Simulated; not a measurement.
RbCl: the effect of functional

The system is RbCl.

```xyz
2
Lattice="3.9360 0.0000 0.0000 0.0000 3.9360 0.0000 0.0000 0.0000 3.9360" Properties=species:S:1:pos:R:3 pbc="T T T"
Rb    0.0000    0.0000    0.0000
Cl    1.9680    1.9680    1.9680
```

Measurements of this composition are mostly on another form, of space group No. 225.

Alike in all runs:

* Program: an electronic-structure code
* Task: band structure
* Potentials or basis: built-in PAW
* k mesh: 7 × 7 × 7
* Occupations: fermi-dirac, width 0.05 eV
* Spin: no spin polarisation

```csv
functional,cutoff,gap on the mesh (eV),pressure (GPa)
LDA,420 eV (not typed: the program's choice for these potentials),4.55,-2.3
PBEsol,420 eV (not typed: the program's choice for these potentials),4.79,-0.7
RPBE,420 eV (not typed: the program's choice for these potentials),?,?
revPBE,420 eV (not typed: the program's choice for these potentials),5.26,2.4
BLYP,420 eV (not typed: the program's choice for these potentials),5.02,2.1
r2SCAN,500 eV (not typed: the program's choice for these potentials),5.77,-0.1
```

What does the run with functional RPBE give?

gap on the mesh 5.32 eV; pressure 2.8 GPa.

Caveats: the PAW data sets come from PBE, with cores solved anew for the run's functional, which leaves a small shift of forces and pressure.

Runs at the PBE level aren't shown here.

Wall time of the runs with 2 atoms in the input: LDA band structure, 1.3 s; revPBE band structure, 1.3 s; PBEsol band structure, 1.3 s; RPBE band structure, 1.4 s; BLYP band structure, 1.6 s; r2SCAN band structure, 2.8 s. They ran on 2 threads of Arm Neoverse V2. Each time covers all that its run computed. The hosts were shared, and the program was a development build.
